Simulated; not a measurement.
## CdTe: band structure with r2SCAN

**Experimental background.**

From a printed reference work, data compilation, for a bulk crystal of CdTe at 0 K: band gap 1.607 eV.

Crystal: CdTe.

```
Te Cd
1.0
     0.00000    3.20500    3.20500
     3.20500    0.00000    3.20500
     3.20500    3.20500    0.00000
Te Cd
1 1
Cartesian
  4.8075 4.8075 4.8075
  0.0000 0.0000 0.0000
```

```json
{"Program": "unnamed code", "Task": "band structure", "Functional": "r2SCAN", "Potentials or basis": "all-electron LAPW, scalar-relativistic", "Cutoff": "260 eV (chosen from the basis error)", "Basis error allowed": "0.001 eV/atom", "k mesh": "7 × 7 × 7", "Occupations": "fermi-dirac, width 0.05 eV", "Spin": "no spin polarisation"}
```

```
Pressure                : 3.2 GPa
Band gap on the k mesh  : 1.39 eV, direct
Band gap along the path : 1.39 eV, direct
```

Levels at the corners of the path, in eV from the valence-band top:
```tsv
point	band 18	band 19	band 20	band 21	band 22	band 23	band 24	band 25	band 26	band 27
Γ	-8.41	-8.41	0.00	0.00	0.00	1.39	5.03	5.03	5.03	7.99
X	-8.37	-7.83	-4.51	-2.02	-2.02	2.82	2.99	9.65	10.02	10.02
W	-8.41	-7.74	-4.37	-2.52	-2.38	4.80	4.94	6.15	6.71	10.59
K	-8.39	-7.78	-4.40	-2.77	-1.67	3.21	4.93	7.93	8.07	8.55
Γ	-8.41	-8.41	0.00	0.00	0.00	1.39	5.03	5.03	5.03	7.99
L	-8.40	-8.00	-4.68	-0.84	-0.84	2.29	5.60	5.60	7.43	9.37
U	-8.39	-7.78	-4.40	-2.77	-1.67	3.21	4.93	7.93	8.07	8.55
W	-8.41	-7.74	-4.37	-2.52	-2.38	4.80	4.94	6.15	6.71	10.59
```

Run time: 21 s on 1 thread of Arm Neoverse V2, with other jobs on the host, peak memory 0.37 GiB.

A measured gap of CdTe is 1.607 eV (0 K; a printed reference work, data compilation); the calculated 1.39 eV misses it by -0.21 eV. Spin-orbit coupling on Cd, Te is left out. The value is that of r2SCAN, without temperature or zero-point motion.

Caveat: spin-orbit coupling is left out, which moves the levels of the heavy elements.
